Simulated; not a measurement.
# From the elastic tensor of NbRu3 at 6 GPa (stress–strain coefficients) to moduli and sound speeds

Computed with DFT PBEsol, scalar-relativistic, plane waves, PAW. Plane waves to 420 eV; Γ-centred k mesh 12×12×12; Fermi-Dirac smearing of 0.15 eV. No spin polarisation.

The structure is cubic, space group Pm-3m (No. 221). The conventional cell has a = 3.829 Å, b = 3.829 Å, c = 3.829 Å, α = 90.00°, β = 90.00°, γ = 90.00°. Nb (site symmetry m-3m) has 12 Ru at 2.71 Å as nearest neighbours. Ru (site symmetry 4/mmm) is surrounded by 4 Nb at 2.71 Å and 8 Ru at 2.71 Å.

In a metal, frequencies and elastic constants depend on the k mesh and the smearing, soft modes and shear constants most. Other phases may be more stable at this pressure.

Relaxed-ion constants (GPa, on the Cartesian axes of the calculation):
C11 = 447.7, C12 = 254.6, C13 = 254.6, C22 = 447.7, C23 = 254.6, C33 = 447.7, C44 = 198.7, C55 = 198.7, C66 = 198.7 GPa; the others vanish.

Density 11.719 g/cm³; 4 atoms in 56.13 Å³.

The values that follow are for a polycrystal of randomly turned grains, by Hill's mean where one number stands.

With S = C⁻¹: B_V = (C11+C22+C33+2(C12+C13+C23))/9, G_V = (C11+C22+C33−C12−C13−C23+3(C44+C55+C66))/15, 1/B_R = S11+S22+S33+2(S12+S13+S23), 15/G_R = 4(S11+S22+S33−S12−S13−S23)+3(S44+S55+S66); Hill is their mean. Then v_l = √((B+4G/3)/ρ), v_t = √(G/ρ), v_m = [(2/v_t³+1/v_l³)/3]^(−1/3) and Θ = (ħ/k_B)·v_m·(6π²n/V)^(1/3) for n atoms in the volume V; E = 9BG/(3B+G), ν = (3B−2G)/(2(3B+G)) and A^U = 5G_V/G_R + B_V/B_R − 6.

| Quantity | Value |
| --- | --- |
| Bulk modulus, Voigt / Reuss / Hill | 318.9 / 318.9 / 318.9 GPa |
| Shear modulus, Voigt / Reuss / Hill | 157.8 / 139.6 / 148.7 GPa |
| Young's modulus | 386 GPa |
| Poisson ratio | 0.298 |
| Pugh ratio B/G | 2.14 |
| Universal anisotropy index | 0.65 |
| Longitudinal and transverse sound speeds | 6643 and 3562 m/s |
| Debye temperature from the mean sound speed | 491 K |

A run of the PBEsol elastic-constant calculation behind this (4 atoms in its input) needed 2.4 min of wall time on one thread of Arm Neoverse V1, with a peak memory of 0.75 GiB. Command: `dft run input.yaml --threads 1 --pin off --max-ram 3072MiB --backend cpu --events-out ev --progress --plain --runs-dir out`. The host was shared, and the program was a development build.
